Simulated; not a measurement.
## FeO2: the effect of starting spin order

FeO2:

```
Fe O
1.0
     1.49585    0.86363    4.92114
    -1.49585    0.86363    4.92114
     0.00000   -1.72726    4.92114
Fe O
1 2
Direct
  0.50000 0.50000 0.50000
  0.23208 0.23208 0.23208
  0.76792 0.76792 0.76792
```

The cell comes from a database or a generator and needn't be the stable form of this composition.

Alike in all runs:

| Item | Value |
| --- | --- |
| Program | unnamed code |
| Task | single point |
| Functional | PBEsol |
| Potentials or basis | built-in PAW |
| Cutoff | 420 eV (not typed: the program's choice for these potentials) |
| k mesh | 10 × 10 × 10 |
| Occupations | fermi-dirac, width 0.05 eV |

| starting spin order | spin | starting moments | energy over the lowest run (meV/atom) | final net moment (μB) | final largest site moment (μB) |
| --- | --- | --- | --- | --- | --- |
| spin off | no spin polarisation | - | ? | ? | ? |
| fm | collinear spin, ferromagnetic start | [3.0, 0.0, 0.0] μB | 0.0 | 2.00 | 1.77 |
| random | collinear spin, program default start | - | 0.0 | 2.00 | 1.77 |
| ferromagnetic start, larger moments | collinear spin, ferromagnetic start | [4.5, 0.0, 0.0] μB | 0.0 | 2.00 | 1.77 |

Question: What does the run with starting spin order spin off give?

Answer: Energy over the lowest run 151.8 meV/atom; final net moment 0.00 μB; final largest site moment 0.00 μB.

Caveats: a cell with one magnetic atom can't hold antiferromagnetic order, which such compounds often take (some runs).

Cost: 4 timed runs behind this (PBEsol single point; inputs of 3 atoms) took 4.8 to 24 s of wall time each, on 2 threads of Intel Xeon at 2.5 GHz (Skylake/Cascade Lake). Launch command: `dft run input.yaml --threads 2 --pin off --max-ram 5632MiB --backend cpu --events-out ev --progress --plain --runs-dir out`. The hosts were shared with other jobs. The program was a development build.
